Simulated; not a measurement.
# Relaxing Si$_{31}$Te

Computed with DFT PBE, scalar-relativistic, plane waves, PAW. Settings: 420 eV cutoff, 3×3×3 k-mesh, Gaussian smearing of 0.01 eV, no spin polarisation.

What was changed: Te on a Si site (Wyckoff letter a), charge +0, atoms relaxed at the host's cell.

Spin-orbit coupling is left out, which matters for the bands and energies of heavy elements.

In a supercell of 32 atoms the defect feels its periodic images, and the cell reads as a metal on the mesh, so a level in the gap can't be told from a carrier in the bands.

Spin polarisation was left out.

Command:

```bash
dft run input.yaml --threads 4 --pin off --max-ram 8192MiB --backend cpu --events-out ev --progress --plain --runs-dir out
```

Input:

```yaml
crystal:
  lattice:
    - [5.4700937543, 5.4700937543, -5.4700937543]
    - [-5.4700937543, 5.4700937543, 5.4700937543]
    - [5.4700937543, -5.4700937543, 5.4700937543]
  atoms:
    - { symbol: Te, position: [0.4993461939, 0.7506975433, 1.0133725998] }
    - { symbol: Si, position: [0.25, 0.75, 0.25] }
    - { symbol: Si, position: [0.0, 0.75, 0.5] }
    - { symbol: Si, position: [0.5, 1.0, 0.75] }
    - { symbol: Si, position: [0.75, 0.75, 0.75] }
    - { symbol: Si, position: [0.25, 1.0, 1.0] }
    - { symbol: Si, position: [0.0, 0.0, 0.25] }
    - { symbol: Si, position: [0.5, 0.25, 0.5] }
    - { symbol: Si, position: [0.75, 0.0, 0.5] }
    - { symbol: Si, position: [0.25, 0.25, 0.75] }
    - { symbol: Si, position: [0.0, 0.25, 0.0] }
    - { symbol: Si, position: [0.5, 0.5, 0.25] }
    - { symbol: Si, position: [0.75, 0.25, 0.25] }
    - { symbol: Si, position: [0.25, 0.5, 0.5] }
    - { symbol: Si, position: [0.0, 0.5, 0.75] }
    - { symbol: Si, position: [0.75, 0.5, 0.0] }
    - { symbol: Si, position: [0.2488568383, 0.4975924377, 0.7539236548] }
    - { symbol: Si, position: [0.0, 0.5, 0.0] }
    - { symbol: Si, position: [0.75, 0.5, 0.25] }
    - { symbol: Si, position: [0.25, 0.75, 0.5] }
    - { symbol: Si, position: [0.5, 0.5, 0.5] }
    - { symbol: Si, position: [0.0, 0.75, 0.75] }
    - { symbol: Si, position: [0.7448030536, 0.7457135369, -0.0177444325] }
    - { symbol: Si, position: [0.25, 0.0, 0.25] }
    - { symbol: Si, position: [0.5124714305, 0.7493124473, 0.268341238] }
    - { symbol: Si, position: [0.0, 0.0, 0.5] }
    - { symbol: Si, position: [0.75, 0.0, 0.75] }
    - { symbol: Si, position: [0.25, 0.25, 0.0] }
    - { symbol: Si, position: [0.4993687461, -0.0050851572, -0.0043976658] }
    - { symbol: Si, position: [0.0, 0.25, 0.25] }
    - { symbol: Si, position: [0.75, 0.25, 0.5] }
    - { symbol: Si, position: [0.5, 0.25, 0.75] }
  host:
    lattice:
      - [0.0, 2.7350468771, 2.7350468771]
      - [2.7350468771, 0.0, 2.7350468771]
      - [2.7350468771, 2.7350468771, 0.0]
    atoms:
      - { symbol: Si, position: [0.75, 0.75, 0.75] }
      - { symbol: Si, position: [0.5, 0.5, 0.5] }
basis:
  ecutwfc: 420
  xc_grid: 2
kpoints:
  mp_grid: { grid: [3, 3, 3], shift: [0.0, 0.0, 0.0] }
hamiltonian:
  xc: pbe
scf:
  occupations: { method: gaussian, width: 0.01 }
output:
  forces: true
  stress: false
  eigenvalues: true
  charged_corrections:
    defect_position: [0.5, 0.75, 1.0]
    epsilon: [[12.9823, 0.0, 0.0], [0.0, 12.9823, 0.0], [0.0, 0.0, 12.9823]]
  write_density: true
  write_potential: true
  elf: true
  volumetric_format: npy
relax:
  adjacent_minimum: "off"
  f_tol: 0.025
  max_steps: 45
```

F is the free energy.

Steps:

```csv
step,F − F(1) (eV),largest force component (eV/Å)
1,0.0000,2.718
2,-1.4383,0.943
3,-1.6562,0.026
4,-1.6562,0.027
5,-1.6569,0.002
```

Relaxed structure:

```
CELL_PARAMETERS angstrom
5.47009 5.47009 -5.47009
-5.47009 5.47009 5.47009
5.47009 -5.47009 5.47009
ATOMIC_POSITIONS crystal
Te 0.50015 0.74965 0.00044
Si 0.24462 0.74963 0.25108
Si 0.00014 0.74966 0.50046
Si 0.50013 0.00025 0.74484
Si 0.75081 0.74963 0.74485
Si 0.24462 0.00031 0.00045
Si 0.00634 0.00514 0.25593
Si 0.50016 0.24967 0.50046
Si 0.75569 0.00518 0.50663
Si 0.24952 0.24344 0.74977
Si 0.00015 0.24966 0.00044
Si 0.50014 0.49405 0.25104
Si 0.75569 0.25581 0.25594
Si 0.24950 0.49899 0.49423
Si 0.99394 0.49896 0.74975
Si 0.75082 0.49409 0.00045
Si 0.21834 0.46781 0.71862
Si 0.00044 0.49807 0.00042
Si 0.75174 0.50150 0.25202
Si 0.24853 0.74962 0.50068
Si 0.50014 0.49807 0.50068
Si 0.00046 0.74964 0.74888
Si 0.78198 0.74960 0.00037
Si 0.25204 0.00122 0.25203
Si 0.50016 0.74960 0.28230
Si 0.99987 0.99780 0.50013
Si 0.75174 0.00122 0.75229
Si 0.24854 0.24990 0.00039
Si 0.50014 0.03148 0.00039
Si 0.99988 0.24934 0.24858
Si 0.74827 0.24934 0.50011
Si 0.50018 0.24991 0.74887
```

The run converged. It took 5.6 min on 4 threads of Intel(R) Xeon(R) Processor @ 2.10GHz (Emerald Rapids), on a shared host, peak memory 2 GiB.